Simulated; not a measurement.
# How the vibrations of ScAl change with volume

These are results of DFT PBEsol, scalar-relativistic, plane waves, PAW, not measurements. Settings: 420 eV plane-wave cutoff, Γ-centred 12×12×12 mesh, Fermi-Dirac smearing of 0.15 eV. No spin polarisation. Phonons by linear response, acoustic sum rule imposed.

The cell, relaxed at this level:
```yaml
crystal:
  lattice:
    - [3.34789, 0.00000, 0.00000]
    - [0.00000, 3.34789, 0.00000]
    - [0.00000, 0.00000, 3.34789]
  atoms:
    - { symbol: Sc, position: [0.50000, 0.50000, 0.50000] }
    - { symbol: Al, position: [0.00000, 0.00000, 0.00000] }
```

In a metal, frequencies depend on the k mesh and the smearing, soft modes most.

Cells at 0.98 and 1.02 times the equilibrium volume were relaxed in shape and atoms as far as symmetry leaves them free; γ = −d ln ν / d ln V, modes matched by rank. Linear response on a 2×2×2 q mesh; q in fractions of the reciprocal vectors.

Question: Give the frequencies (cm⁻¹) at the three volumes and the mode Grüneisen parameters.

Answer:
| q | 0.98 V | V | 1.02 V | γ | degeneracy |
| --- | --- | --- | --- | --- | --- |
| 0.00 0.00 0.00 | 299 | 289 | 280 | 1.60 | 3 |
| 0.00 0.00 -0.50 | 191 | 186 | 180 | 1.51 | 2 |
| 0.00 0.00 -0.50 | 245 | 237 | 230 | 1.58 | 1 |
| 0.00 0.00 -0.50 | 248 | 240 | 233 | 1.57 | 1 |
| 0.00 0.00 -0.50 | 253 | 246 | 238 | 1.51 | 2 |
| 0.00 -0.50 -0.50 | 55 | 52 | 49 | 3.12 | 2 |
| 0.00 -0.50 -0.50 | 173 | 170 | 166 | 0.99 | 1 |
| 0.00 -0.50 -0.50 | 271 | 263 | 255 | 1.44 | 1 |
| 0.00 -0.50 -0.50 | 354 | 342 | 332 | 1.61 | 2 |
| -0.50 -0.50 -0.50 | 240 | 232 | 224 | 1.82 | 3 |
| -0.50 -0.50 -0.50 | 280 | 272 | 264 | 1.54 | 3 |

Question: What pressures hold the two strained cells, and what bulk modulus follows?

Answer: 1.69 GPa at 0.98 V and -1.52 GPa at 1.02 V, so B = −dP/d ln V ≈ 80 GPa.

Wall-clock times, where recorded: PBEsol single point (2 runs, 2 atoms), 2.3 to 3 s each on one thread of Arm Neoverse V1; PBEsol cell relaxation (2 atoms), 15 s on one thread of Intel Xeon Platinum 8259CL (Skylake/Cascade Lake); PBEsol phonon run (3 runs), 62 to 69 s each on 2 threads of Intel Xeon Platinum 8488C (Sapphire Rapids). The times give a sense of scale, and aren't a controlled comparison. The hosts were shared, and the program was a development build.
